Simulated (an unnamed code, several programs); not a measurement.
CaC2 (Immm) from a database of computed structures, relaxed with r2SCAN in the unnamed code (plane waves, PAW): space group Immm (No. 71), orthorhombic; conventional cell a = 3.779 Å, b = 4.870 Å, c = 5.330 Å, 16.35 Å³ an atom. Around Ca lie 8 C at 2.62–2.74 Å; around C lie 1 C at 1.25 Å and 4 Ca at 2.62–2.74 Å. The cell was then scaled with its shape and fractional coordinates held, which makes it stiffer than a relaxed compression. No spin polarisation and no zero-point or thermal motion.

```
V (Å³/atom)  E (meV/atom)
     15.369         19.69
     16.350          0.00
     16.841          4.27
     17.331         16.29
```

Q: Pass a cubic E = c₀ + c₁u + c₂u² + c₃u³, with u = V − 16.473 Å³, through these points.

A: c₀ = 0.27, c₁ = +4.456, c₂ = 18.054, c₃ = -1.7343 (meV and Å³).

Q: Where is the minimum, and what bulk modulus follows?

A: dE/du = 0 at u = -0.121, so V₀ = 16.35 Å³. B = V₀ d²E/dV² = 16.35 × (2c₂ + 6c₃u) = 16.35 × 37.369 = 611 meV/Å³, and 1 meV/Å³ is 0.16022 GPa: 98 GPa. A third-order Birch-Murnaghan fit to all five points gives 16.35 Å³ and 97 GPa.

Q: Predict the energy and the pressure at the withheld volume, 15.860 Å³.

A: With u = -0.613: E ≈ 4.72 meV and P = −dE/dV ≈ +3.15 GPa. The run gives 4.68 meV and, from its stress, +3.13 GPa.

Time and hardware: 5 of the runs behind this (r2SCAN single point; inputs of 6 atoms) took 5.6 to 6.8 s of wall time each (median 6.2 s), on 2 threads of Arm Neoverse V2. Launch command: `dft run input.yaml --threads 2 --pin off --max-ram 3686MiB --backend cpu --events-out ev --progress --plain --runs-dir out`. The hosts were shared, so the times are rough. The unnamed code was a development build.
